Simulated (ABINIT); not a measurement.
The system is CaH2O2 (Portlandite).

```xyz
5
Lattice="3.5890 0.0000 0.0000 -1.7945 3.1082 0.0000 0.0000 0.0000 4.9110" Properties=species:S:1:pos:R:3 pbc="T T T"
Ca    0.0000    0.0000    0.0000
O     1.7945    1.0361    1.1497
O     0.0000    2.0721    3.7613
H     1.7945    1.0361    2.1044
H     0.0000    2.0721    2.8066
```

```yaml
Program: ABINIT 10.8.3 (patched build)
Task: single point
Functional: PBE
Potentials_or_basis: JTH PAW PBE v2.0
Cutoff: 680 eV
k_mesh: 9 × 9 × 6
Occupations: fermi-dirac, width 0.05 eV
Spin: no spin polarisation
```

On this cell: pressure 2.5 GPa; largest force 0.900 eV/Å; band gap on the k mesh 4.27 eV, direct.

The same run follows on a disturbed copy (atoms moved at random, drawn with an rms of 0.05 Å):

```
CELL_PARAMETERS angstrom
3.58900 0.00000 0.00000
-1.79450 3.10817 0.00000
0.00000 0.00000 4.91100
ATOMIC_POSITIONS crystal
Ca 0.99240 0.98118 0.98743
O 0.66181 0.31812 0.23757
O 0.33240 0.65533 0.76991
H 0.65755 0.32663 0.42229
H 0.32576 0.66268 0.56793
```

Q: What does the disturbed cell give?

A: The energy moves by +26.1 meV/atom; pressure 3.6 GPa; largest force 4.042 eV/Å; band gap on the k mesh 4.23 eV, direct.

Forces on the atoms (eV/Å):
```
Ca   0.024  0.115  0.542
O    0.125 -0.125 -4.038
O   -0.082 -0.051 -1.131
H   -0.119  0.100  3.816
H    0.051 -0.039  0.812
```

Stress tensor (GPa, compression positive):
```
 1.42  0.08 -0.34
 0.08  1.07  0.59
-0.34  0.59  8.26
```

Caveats: the atomic spheres overlap; an odd mesh through Γ misses points on the zone boundary, where band edges often lie.

Time and hardware: of two timed runs behind this (PBE single point; inputs of 5 atoms), the shorter took 80 s of wall time and the longer 5.7 min, on one thread of Arm Neoverse V1. Launch command: `abinit run.abi > log 2>&1`. The hosts were shared with other jobs.
